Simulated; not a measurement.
All numbers below come from DFT PBE, scalar-relativistic, plane waves, PAW. All cells share a 420 eV cutoff and Γ-centred k meshes spaced at most about 0.3 Å⁻¹ (about 0.25 or finer for metals, 2π included). No spin polarisation.

All energies are static (0 K, no zero-point motion).

Two forms of SnTe were relaxed alike.

A.

```yaml
crystal:
  lattice:
    - [4.44403, 0.00000, 0.00000]
    - [-2.22201, 3.84864, 0.00000]
    - [0.00000, 0.00000, 7.85780]
  atoms:
    - { symbol: Sn, position: [0.00000, 0.00000, 0.00000] }
    - { symbol: Sn, position: [0.00000, 0.00000, 0.50000] }
    - { symbol: Te, position: [0.33333, 0.66667, 0.25000] }
    - { symbol: Te, position: [0.66667, 0.33333, 0.75000] }
```

B.

```yaml
crystal:
  lattice:
    - [4.20457, 0.00000, 0.00000]
    - [-2.10229, 3.64127, 0.00000]
    - [0.00000, 0.00000, 23.87065]
  atoms:
    - { symbol: Sn, position: [0.33333, 0.66667, 0.15474] }
    - { symbol: Sn, position: [0.66667, 0.33333, 0.65474] }
    - { symbol: Sn, position: [0.33333, 0.66667, 0.34526] }
    - { symbol: Sn, position: [0.66667, 0.33333, 0.84526] }
    - { symbol: Te, position: [0.33333, 0.66667, 0.58451] }
    - { symbol: Te, position: [0.66667, 0.33333, 0.08450] }
    - { symbol: Te, position: [0.33333, 0.66667, 0.91549] }
    - { symbol: Te, position: [0.66667, 0.33333, 0.41550] }
```

Question: Which form is favoured at zero pressure, and by what margin per atom?

Answer: A is lower, by 66 meV/atom. A has the nickel arsenide type, space group P6_3/mmc (No. 194), 33.6 Å³/atom and no gap on its mesh; B has space group P6_3/mmc (No. 194), 45.7 Å³/atom and a gap of 0.93 eV. Counting Te atoms around Sn (those within 1.25 times the shortest such distance or 1.15 times the sum of covalent radii), A has Sn 6 and B has Sn 3. Both come from invented guesses. Shaken at random and relaxed again, A falls into a cell with space group P6_3mc (No. 186), 8 meV/atom lower, so it is a saddle point or a shallow minimum. The lowest form computed isn't among them: it has the rock salt type, space group Fm-3m (No. 225), 32.9 Å³/atom, is reached from a cell as deposited in COD and lies 52 meV/atom below the best shown.

No dispersion correction is applied, so the spacing and binding between layers, chains or molecules are poorly described (P6_3/mmc at 45.7 Å³/atom), and this can change margins and order among such cells. These runs have no spin–orbit coupling, which can matter for Te. Kohn–Sham gaps at this level usually fall short of measured ones. The missing spin–orbit coupling can work the other way here. The zero gap of P6_3/mmc at 33.6 Å³/atom may come from the functional, which often closes small gaps. Cells without such a test can be saddle points. Some candidate types were left out of the draw beforehand, so a known form may be missing.

The nickel arsenide form is favoured only within the pair: rock salt lies lower still, in line with the known ambient structure of SnTe. Rock salt is also slightly denser, so moderate compression should not favour A over it. Both have sixfold Sn, so coordination number alone cannot explain their order. In rock salt, the octahedral surroundings of both atoms suit nearly straight p-bonded chains, whereas the nickel arsenide type puts Te in a trigonal prism and makes the Sn octahedra share faces.

In B, three Te neighbours on one side of Sn leave room for a stereochemically active lone pair. Its higher energy may reflect the loss of Sn–Te contacts, but missing dispersion attraction across the open regions could also contribute. The reduced connectivity probably narrows the bands and helps open the gap. The descent of A into a polar space group suggests that Sn moves off-centre through mixing of Sn s and p with Te p states, so the ideal structure is not a secure metastable phase.
